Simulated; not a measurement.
CaF2:

```
CELL_PARAMETERS angstrom
3.74957 0.00000 0.00000
0.00000 3.74957 0.00000
0.00000 0.00000 3.02289
ATOMIC_POSITIONS crystal
Ca 0.00000 0.00000 0.50000
F 0.50000 0.00000 0.00000
F 0.00000 0.50000 0.00000
```

The cell comes from a database or a generator and needn't be the stable form of this composition.

Below is the output of the program for this cell. Logs are shortened: lines on timing, memory, paths and dates and some standing lists are left out, and cuts for length are marked.

```text
Warning: RAYON_NUM_THREADS=2 ignored (pool sized by the plan → 2); use --threads N
Engine: dft, x86_64-unknown-linux-gnu
Pseudopotentials: kind: paw
Pseudopotential: Ca, paw, valence charge 10, recommended cutoff 420 eV (normal), Ca.paw
Pseudopotential: F, paw, valence charge 7, recommended cutoff 420 eV (normal), F.paw
Functional definition: BLYP
  parameter beta = 0.0042
  parameter a = 0.04918
  parameter b = 0.132
  parameter c = 0.2533
  parameter d = 0.349
  exchange = b88_x(beta = beta)
  correlation = lyp_c(a = a, b = b, c = c, d = d)
Crystal: 3 atoms, lattice volume = 42.500 Å³
Basis set: ecut = 420 eV, 819 PW (Γ), exchange–correlation on 54×54×48 points (8 copies of the dense FFT grid, shifted against one another)
Bands: 16, of which v1, the nominal top of the filled ones, is band 12 counted from 1 (11 counted from 0)
Symmetry: 16 space group operations
Space group: P4/mmm (ITA 123), of the structure as read, at distance tolerance 3.5e-5 Å
k-points: 50 of 441
Non-local potential: Ca, projectors of the file, l = 0: 3, l = 1: 2, l = 2: 2
Non-local potential: F, projectors of the file, l = 0: 2, l = 1: 2, l = 2: 1
PAW form: soft (Blöchl's): semilocal exchange-correlation on the pseudo side does not see the compensation charge
PAW frozen core: Ca, regenerated for the run's functional, and the local potential with it (the file was generated under x = pbe(κ = 0.804, μ = 0.2195149727645171), c = pbe(β = 0.06672455060314922))
PAW frozen core: F, regenerated for the run's functional, and the local potential with it (the file was generated under x = pbe(κ = 0.804, μ = 0.2195149727645171), c = pbe(β = 0.06672455060314922))
PAW one-centre angular grid: Ca, 110 points (default); XC on 64 Gauss nodes
PAW one-centre angular grid: F, 110 points (default); XC on 64 Gauss nodes
Initial density: superposition of atomic densities (neutral atoms: chi_scale 0, normalization atom), corrected by the library's trained network
Initial wavefunctions: pseudopotential atomic-orbital guess
Functional: x = b88, c = lyp
SCF iter   1: F=—  HF=-3450.186322 eV  |F-HF|=—  |Δ(HF+E_count)|=         —  Δρ=1.17e-2  dr2=2.78e-2  ethr=1.77e-3  ⟨swp⟩=7.3  Hψ=5092  notcnv=0
[... 75 lines left out ...]
SCF converged after 5 iterations
Free energy (F): -3450.183526 eV
Harris-Foulkes:  -3450.183526 eV  (|F-HF|=2.46e-11)
Internal energy: -3450.183526 eV  (E = F + TS)
E sigma→0 (E₀):  -3450.183526 eV
Fermi energy:    6.294225 eV
--- Per-component energies (eV) ---
  E_band       = -199.673284
  E_kinetic    = 691.303808
  E_local      = -1872.951050  (includes V_loc(G=0)·N_el)
  E_nonlocal   = 212.198801
  E_hartree    = 670.766784
  E_xc         = -295.883905
  E_vxc        = -373.690689  (∫ρ·V_xc dr)
  E_paw        = -1273.447827  (= ΣΔE_a)
  E_vpaw       = -198.071881  (= ΣTr[D̂ρ^β])
  E_aug_tail   = 0.004121  (compensation charges beyond the density's cutoff)
  E_ewald      = -1582.197795
  E_core_change = 0.023537  (= ΣΔE_core)
  E_smearing   = -0.000000  (= −TS)
  E_closure    = 0.000000  (closes the sum)
  Σ components = -3450.183526   (vs F -3450.183526, Δ=0.00e0)
--- Forces (eV/Å), atoms counted from 1 ---
  atom   1  Ca    -0.00000000    -0.00000000     0.00000000
  atom   2  F      0.00000000     0.00000000     0.00000000
  atom   3  F     -0.00000000     0.00000000     0.00000000
  max |Σ_I F_I| component: 9.86e-31 eV/Å
--- Stress (GPa, compression-positive) ---
        0.021783      -0.000000      -0.000000
       -0.000000       0.021783       0.000000
       -0.000000       0.000000       0.021979
  P = ⅓ Tr σ = 0.0218 GPa (0.218 kbar)
--- Band table (eV; the first three rows and the last of 50) ---
  k-point 0: bands = ["-33.8968", "-16.7357", "-16.1214", "-14.8821", "-14.8821", "-14.6503", "1.3703", "1.3703", "2.2257", "2.5978", "3.0608", "3.0608", "8.8597", "10.1329", "11.1649", "11.8206"]
  k-point 1: bands = ["-33.8847", "-16.8194", "-16.1056", "-14.8673", "-14.8673", "-14.6144", "1.3020", "1.3020", "1.9818", "2.4109", "3.0599", "3.0599", "9.2066", "10.5242", "11.3973", "11.8740"]
  k-point 2: bands = ["-33.8538", "-17.0233", "-16.0655", "-14.8295", "-14.8295", "-14.5277", "1.1245", "1.1245", "1.4319", "1.9718", "3.0688", "3.0688", "10.1093", "11.5905", "11.9463", "12.0138"]
  k-point 49: bands = ["-33.7787", "-16.4589", "-16.3505", "-15.2834", "-14.8464", "-14.8424", "1.0393", "1.3655", "1.5330", "1.5639", "2.7318", "3.5830", "10.2241", "11.4725", "11.5191", "12.6097"]
--- Relaxed structure (5 steps of the walk, 4 accepted, 2 SCFs on fresh bases) ---
  F+E_penalty+E_count = -3450.18352576 eV   max|allowed force component| = 4.602e-31 eV/Å   (the final SCF, on the basis selected at the relaxed cell)
  cell:  # Å, volume = 43.3254 Å³
    - [3.774194553307323, -1.5519868860526522e-34, -1.1381237164386115e-33]
    - [-1.5519868860526522e-34, 3.774194553307323, -3.1039737721053044e-34]
    - [-1.0426724691778784e-33, -2.5024139260269082e-34, 3.041543478714175]
  atoms:
    - { symbol: Ca, position: [1.2876884440810864e-35, -1.198425606171006e-34, 0.5] }
    - { symbol: F, position: [0.5, 2.910609559809481e-34, 8.834781229281774e-35] }
    - { symbol: F, position: [1.2825622152155925e-35, 0.5, -4.678597787623601e-35] }
```

Problem. Write the input and the command behind it.

Solution. Relaxation of cell and atoms with BLYP, no spin polarisation. The files as run (others can give the same):

input.yaml
```yaml
crystal:
  lattice:
    - [3.749573, 0.0, 0.0]
    - [0.0, 3.749573, 0.0]
    - [0.0, 0.0, 3.022894]
  atoms:
    - { symbol: Ca, position: [0.0, 0.0, 0.5] }
    - { symbol: F, position: [0.5, 0.0, 0.0] }
    - { symbol: F, position: [0.0, 0.5, 0.0] }
hamiltonian:
  xc: blyp
  pseudopotentials: { kind: paw }
kpoints:
  mp_grid: { grid: [7, 7, 9] }
scf:
  occupations: { method: fermi_dirac, width: 0.05 }
output:
  forces: true
  stress: true
  eigenvalues: true
  write_density: true
  write_potential: true
  elf: true
  volumetric_format: npy
relax:
  f_tol: 0.01
  max_steps: 40
  cell: { stress_tol: 0.05 }
```

Potentials or basis: built-in PAW.
The run is started by
```bash
$ dft run input.yaml --threads 2 --pin off --max-ram 5632MiB --backend cpu --events-out ev --progress --plain --runs-dir out
```

Caveat: odd divisions of the mesh miss points on the zone boundary, where band edges often lie, so the gap on the mesh can be too wide; the plane-wave basis is chosen anew once the cell has moved, so the energies of steps on either side of that aren't comparable; the pressure holds a Pulay correction of +0.7 GPa for the finite cutoff; the PAW data sets come from PBE, with cores solved anew for the run's functional, which leaves a small shift of forces and pressure.

Run time: the BLYP cell relaxation behind this (3 atoms in its input) took 4.3 s of wall time on 2 threads of Intel Xeon 6975P-C (Granite Rapids), with a peak memory of 0.37 GiB. The host was shared, and the program was a development build.
